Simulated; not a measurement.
A run of the program is set up as follows.

input.yaml

```yaml
crystal:
  lattice:
    - [3.158743, 0.0, 0.0]
    - [0.0, 3.158743, 0.0]
    - [0.0, 0.0, 4.459663]
  atoms:
    - { symbol: Zr, position: [0.0, 0.0, 0.0] }
    - { symbol: Ti, position: [0.5, 0.5, 0.5] }
    - { symbol: "N", position: [0.5, 0.5, 0.0] }
    - { symbol: "N", position: [0.0, 0.0, 0.5] }
hamiltonian:
  xc: pbesol
  pseudopotentials: { kind: paw }
kpoints:
  mp_grid: { grid: [8, 8, 6] }
  band_path:
    path:
      - [[0.0, 0.0, 0.0], [0.0, 0.5, 0.0], [0.5, 0.5, 0.0], [0.0, 0.0, 0.0], [0.0, 0.0, 0.5], [0.0, 0.5, 0.5], [0.5, 0.5, 0.5], [0.0, 0.0, 0.5]]
      - [[0.0, 0.5, 0.0], [0.0, 0.5, 0.5]]
      - [[0.5, 0.5, 0.0], [0.5, 0.5, 0.5]]
    npoints: 14
scf:
  occupations: { method: fermi_dirac, width: 0.05 }
  n_extra_bands: 10
output:
  forces: true
  stress: true
  eigenvalues: true
  fatbands: true
```

Potentials or basis: built-in PAW.

The run is started by

```console
$ dft run input.yaml --threads 2 --pin off --max-ram 5632MiB --backend cpu --events-out ev --progress --plain --runs-dir out
```

Problem. What does it give for the band gap on the k mesh?

Solution. None (metal or under the smearing width).

Problem. Predict the pressure.

Solution. -9.9 GPa.

Stress tensor (GPa, compression positive):
```
-10.15   0.00   0.00
  0.00 -10.15   0.00
  0.00   0.00  -9.55
```

Caveat: the pressure holds a Pulay correction of +0.4 GPa for the finite cutoff; the PAW data sets come from PBE, with cores solved anew for the run's functional, which leaves a small shift of forces and pressure.
